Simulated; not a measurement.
## Calculation log, Ge (Fd-3m) (effective masses from band slopes)

Computed with r²SCAN, all-electron LAPW, scalar-relativistic; not a measurement.

The cell comes from a PAW relaxation under the same functional.

The run reads the converged density of an earlier one (folder ck) and closes the SCF again from it before it solves the listed points.

Command line:

```sh
dft run input.yaml --threads 1 --pin off --max-ram 3072MiB --backend cpu --events-out ev --progress --plain --runs-dir out
```

input.yaml:

```yaml
crystal:
  lattice:
    - [0.0, 2.83753082396, 2.83753082396]
    - [2.83753082396, 0.0, 2.83753082396]
    - [2.83753082396, 2.83753082396, 0.0]
  atoms:
    - { symbol: Ge, position: [0.5, 0.5, 0.5] }
    - { symbol: Ge, position: [0.75, 0.75, 0.75] }
kpoints:
  mp_grid: { grid: [12, 12, 12] }
scf:
  occupations: { method: fixed }
hamiltonian:
  xc: r2scan
  pseudopotentials: { kind: all_electron, lapw: { basis_error: 0.001 } }
output:
  eigenstates:
    kpoints:
      - [0.0, 0.0, 0.0]
      - [0.0, 0.002258035, 0.002258035]
      - [0.0, 0.004516071, 0.004516071]
      - [0.0, 0.009032141, 0.009032141]
      - [0.002258035, 0.0, 0.002258035]
      - [0.004516071, 0.0, 0.004516071]
      - [0.009032141, 0.0, 0.009032141]
      - [0.002258035, 0.002258035, 0.0]
      - [0.004516071, 0.004516071, 0.0]
      - [0.009032141, 0.009032141, 0.0]
      - [0.001596672, 0.001596672, 0.003193344]
      - [0.003193344, 0.003193344, 0.006386688]
      # ... 84 further points ...
      - [0.010429418, 0.010429418, 0.010429418]
      - [-0.000921839, -0.000921839, 0.001843678]
      - [-0.001843678, -0.001843678, 0.003687356]
      - [-0.003687356, -0.003687356, 0.007374712]
    de_dk: true
    e_range: [-3, 3.360503398977]
checkpoint:
  read: ck
```

Output (shortened where marked):

```
Warning: RAYON_NUM_THREADS=1 ignored (pool sized by the plan → 1); use --threads N
LAPW: plane waves up to 9.077 Å⁻¹, error target 1.0e-3 eV per atom; small_component_spin mean_spin; Ge in spheres of 1.229 Å, 22 of its electrons in bands, Dirac shells [] (how accurate: ...
Engine: dft, x86_64-unknown-linux-gnu
Pseudopotentials: kind: all_electron
Pseudopotential: Ge, LAPW, valence charge 22, lapw/all_electron/scalar/gaussian/Ge, Koelling and Harmon's equation, gaussian nucleus
Functional definition: r2SCAN
  parameter k0 = 0.174
  parameter k1 = 0.065
  parameter a1 = 4.9479
  exchange = r2scan_x(k0 = k0, k1 = k1, a1 = a1)
  correlation = r2scan_c
davidson cushion auto → on  (no smearing: the cushion is to keep the highest requested band from converging to the state above it; pin scf.eigensolver.cushion to override)
Crystal: 2 atoms, lattice volume = 45.693 Å³
Basis set: ecut = 313.90743372383565 eV, 561 PW (Γ), exchange–correlation at level 3
Bands: 27, of which v1, the nominal top of the filled ones, is band 22 counted from 1 (21 counted from 0)
Symmetry: 48 space group operations
Space group: Fd-3m (ITA 227), of the structure as read, at distance tolerance 3.6e-5 Å
[... 10 lines left out ...]
preconditioner: auto → none  [insulator: Δε(μ)=0.361 eV  Ē_g=25.221 eV  n_scr=14 (ndim 8)  ℏωp=29.1 eV  f_vac=0.189  ε∞_Penn≈2.3]
SCF iter   2: F=—  HF=-114252.392136 eV  |F-HF|=—  |Δ(HF+E_count)|=   5.86e-9  Δρ=2.16e-8  dr2=1.51e-13  dr2_τ=5.27e-10  ethr=4.03e-12 (applied; sched 1.00e-12)  ⟨swp⟩=4.0  Hψ=7459  notcnv=0
SCF iter   3: F=—  HF=-114252.392136 eV  |F-HF|=—  |Δ(HF+E_count)|=  3.64e-10  Δρ=1.22e-8  dr2=2.71e-14  dr2_τ=1.00e-10  ethr=2.83e-12 (applied; sched 1.00e-12)  ⟨swp⟩=2.0  Hψ=5760  notcnv=0
SCF iter   4: F=-114252.392136 eV  HF=-114252.392136 eV  |F-HF|=1.31e-10  |Δ(HF+E_count)|=  5.82e-11  Δρ=4.99e-9  dr2=3.89e-15  dr2_τ=5.44e-12  ethr=2.83e-12 (applied; sched 1.00e-12)  ⟨swp⟩=2.0  Hψ=5760  notcnv=0
SCF 1 converged in 4 iterations: F = -114252.392136 eV  dr2 = 3.89e-15
NSCF: frozen V_eff on 100 k-points
SCF converged after 4 iterations
Free energy (F): -114252.392136 eV
Harris-Foulkes:  -114252.392136 eV  (|F-HF|=1.31e-10)
Internal energy: -114252.392136 eV  (E = F + TS)
E sigma→0 (E₀):  -114252.392136 eV
Fermi energy:    9.649571 eV
--- Per-component energies (eV) ---
  E_band       = -2172.283306
  E_kinetic    = 116642.384265
  E_xc         = -4362.638971
  E_electrostatic = -226532.137431  (all electrons and nuclei)
  E_smearing   = -0.000000  (= −TS)
  E_closure    = 0.000000  (closes the sum)
  Σ components = -114252.392136   (vs F -114252.392136, Δ=0.00e0)
  Basis errors (estimates in eV, not in F): energy 4.7e-4 per atom: plane waves 4.3e-4 (2.5e-4 summed), levels above the bands 0.0e0, relativity 8.3e-8, radial functions 4.1e-5, core shells 1.9e-11; eigenvalues (radial functions ...
```

The calculation finished and met its thresholds.

Head of eigenstates.tsv:

```
# spin	ik	k_frac_1	k_frac_2	k_frac_3	k_cart_x_inv_ang	k_cart_y_inv_ang	k_cart_z_inv_ang	n_plane_waves	band	set	set_size	e_ev	residual_ev	de_dk_x_ev_times_ang	de_dk_y_ev_t
# format = dft-eigenstates/6
# source = listed_points
# n_kpoints = 100
# n_rows = 417
# fermi_ev = 9.649571403295319e0
# fermi_mp_grid = 12 12 12
# fermi_mp_shift = 0 0 0
# fermi_n_kpoints = 72
# fermi_n_bands = 27
# fermi_largest_filled_residual_ev = 4.401894476897911e-7
# vbm_ev = 9.649571403295319e0
# cbm_ev = 1.0010074719400123e1
# band_edge_residuals_ev = 1.1271159858550891e-8 1.5349058301331418e-8
# n_electrons = 4.4e1
# occupation_method = fixed
# xc_rung = meta_gga
# e_minus_fermi_range_ev = -3e0 3.360503398977e0
# overlap = augmented
# smooth_dims = 24 24 24
# scf_smooth_dims = 24 24 24
# fft_grid_basis = 1 0 0 0 1 0 0 0 1
# n_bands_solved = 31
# n_bands_printed_max = 27
# set_resolution_ev = 3.745849527846808e-6
# degenerate_levels = group_imposed
```

Band extrema:

Band extrema of a crystal from Kohn-Sham levels and slopes, searched on the fine mesh and refined; masses in electron masses from slopes a step away, negative for holes; Cartesian axes as in the input; principal masses of single bands.

| Quantity | Value |
| --- | --- |
| Fine mesh | 12, 12, 12 |
| Band gap | 0.3605 eV |
| Least direct gap on mesh | 0.3605 eV |

| side | point | k a (r.l.u.) | k b (r.l.u.) | k c (r.l.u.) | valleys | level (eV over the valence top) | mass light (mₑ) | mass middle (mₑ) | mass heavy (mₑ) |
| --- | --- | --- | --- | --- | --- | --- | --- | --- | --- |
| conduction | Gamma | 0 | 0 | 0 | 1 | 0.36 | 0.01706 | 0.01706 | 0.01706 |
| conduction | L | 0 | 0 | -0.5 | 4 | 0.435 | 0.0791 | 0.0791 | 1.67 |
| conduction | general | 0 | 0.402 | 0.402 | 6 | 0.787 | 0.1849 | 0.1849 | 0.908 |
| valence | Gamma | 0 | 0 | 0 | 1 | 0 | – | – | – |

**Masses along directions**

Branches counted from each extremum; the finite step makes the lightest masses up to 3 per cent heavy.

```
Fine mesh : 12, 12, 12
```

```csv
side,point,k a (r.l.u.),k b (r.l.u.),k c (r.l.u.),direction,number,level from its edge (eV),band mass (mₑ)
conduction,Gamma,0,0,0,100,1,0,0.01706
conduction,Gamma,0,0,0,010,1,0,0.01706
conduction,Gamma,0,0,0,001,1,0,0.01706
conduction,Gamma,0,0,0,110,1,0,0.0171
conduction,Gamma,0,0,0,111,1,0,0.01711
conduction,Gamma,0,0,0,11-2,1,0,0.0171
conduction,L,0,0,-0.5,100,1,0.074,0.1159
conduction,L,0,0,-0.5,010,1,0.074,0.1159
conduction,L,0,0,-0.5,001,1,0.074,0.1159
conduction,L,0,0,-0.5,110,1,0.074,0.2166
conduction,L,0,0,-0.5,1-10,1,0.074,0.07911
conduction,L,0,0,-0.5,111,1,0.074,0.0885
conduction,L,0,0,-0.5,11-2,1,0.074,0.516
conduction,general,0,0.402,0.402,100,1,0.426,0.9083
conduction,general,0,0.402,0.402,010,1,0.426,0.1849
conduction,general,0,0.402,0.402,001,1,0.426,0.1849
conduction,general,0,0.402,0.402,110,1,0.426,0.3072
conduction,general,0,0.402,0.402,011,1,0.426,0.185
conduction,general,0,0.402,0.402,111,1,0.426,0.2518
conduction,general,0,0.402,0.402,11-2,1,0.426,0.2133
valence,Gamma,0,0,0,100,1,0,-0.2148
valence,Gamma,0,0,0,100,2,0,-0.2148
valence,Gamma,0,0,0,100,3,0,-0.01697
valence,Gamma,0,0,0,010,1,0,-0.2148
valence,Gamma,0,0,0,010,2,0,-0.2148
valence,Gamma,0,0,0,010,3,0,-0.01697
valence,Gamma,0,0,0,001,1,0,-0.2148
valence,Gamma,0,0,0,001,2,0,-0.2148
valence,Gamma,0,0,0,001,3,0,-0.01697
valence,Gamma,0,0,0,110,1,0,-1.558
valence,Gamma,0,0,0,110,2,0,-0.2148
valence,Gamma,0,0,0,110,3,0,-0.01592
valence,Gamma,0,0,0,111,1,0,-0.5051
valence,Gamma,0,0,0,111,2,0,-0.5051
valence,Gamma,0,0,0,111,3,0,-0.0156
valence,Gamma,0,0,0,11-2,1,0,-0.52
valence,Gamma,0,0,0,11-2,2,0,-0.3015
valence,Gamma,0,0,0,11-2,3,0,-0.01591
```

Caveats: no spin-orbit coupling on heavy atoms; semilocal gaps are low, and what follows the gap (onsets, screening, light masses) shifts with it; without spin-orbit coupling, bands that meet at the valence top are not the light and heavy holes of experiment.

It took 29 s on 1 thread of Intel(R) Xeon(R) Platinum 8488C (Sapphire Rapids) (shared host), peak memory 0.47 GiB.
